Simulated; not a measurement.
NaMgSO4F — field gradients at the nuclei

The cell is a Materials Project structure (computed, not necessarily an observed phase), taken as it stands.

Space group C2/c (No. 15); a = 6.7726, b = 8.6429, c = 7.1866 Å, β = 113.94°.

| site | Wyckoff | site symmetry | x | y | z |
| --- | --- | --- | --- | --- | --- |
| Na | 4e | 2 | 0.5000 | 0.8308 | 0.2500 |
| Mg | 4a | -1 | 0.0000 | 0.0000 | 0.0000 |
| S | 4e | 2 | 0.5000 | 0.1784 | 0.2500 |
| O7 | 8f | 1 | 0.5943 | 0.2774 | 0.1359 |
| O11 | 8f | 1 | 0.3307 | 0.0761 | 0.1044 |
| F | 4e | 2 | 0.5000 | 0.5778 | 0.2500 |

One atom of each set is listed; the run and its k-mesh use a cell of 16 atoms with edges of 5.49, 5.49, 7.19 Å.

Level of theory: DFT, PBE, plane waves and PAW, scalar-relativistic, 420 eV cutoff, Γ-centred 4×4×3 k-points, Fermi–Dirac smearing 0.02 eV.

V_zz is the principal component of the electric field gradient with the largest magnitude, η = (V_xx − V_yy)/V_zz and C_Q = eQV_zz/h.

²³Na: I = 3/2, Q = 104.0 mb; ²⁵Mg: I = 5/2, Q = 199.4 mb; S-33: I = 3/2, Q = -69.40 mb; ¹⁷O: I = 5/2, Q = -25.58 mb. Q values from Pyykkö, Mol. Phys. 116, 1328 (2018).

| site | atoms | first shell | V_zz (10²¹ V/m²) | η | C_Q (MHz) |
| --- | --- | --- | --- | --- | --- |
| Na | 2 | 1 F at 2.19 Å, 6 O at 2.44–2.75 Å | -1.51 | 0.63 | -3.80 |
| Mg | 2 | 2 F at 1.92 Å, 4 O at 2.14–2.16 Å | -2.46 | 0.42 | -11.9 |
| S | 2 | 4 O at 1.49–1.50 Å | 0.48 | 0.34 | -0.799 |
| O7 | 4 | 1 S at 1.50 Å, 1 Mg at 2.14 Å, angle 131°; also 2 Na at 2.57–2.75 Å | 14.16 | 0.04 | -8.76 |
| O11 | 4 | 1 S at 1.49 Å, 1 Mg at 2.16 Å; also 2 Na at 2.44–3.29 Å | 14.17 | 0.03 | -8.76 |
| F | 2 | 2 Mg at 1.92 Å, 1 Na at 2.19 Å | 4.93 | 0.56 | – |

At O7 and O11 V_zz points along the shorter of its two bonds, to S (within 3°) in each case. At Na V_zz points along its shortest bond, to F (within 1°).

F has no stable isotope with a ground-state quadrupole moment in the table, so no C_Q is given.

The largest force is 0.3 eV/Å, so the atoms aren't at the calculated equilibrium and relaxing them would move these values.

Cost: the run behind this (16 atoms in its input) needed 23 s of wall time on one thread of Arm Neoverse V1. Command: `dft run input.yaml --threads 1 --pin off --max-ram 2560MiB --backend cpu --events-out ev --progress --plain --runs-dir out`. The host was shared, and the program was a development build.
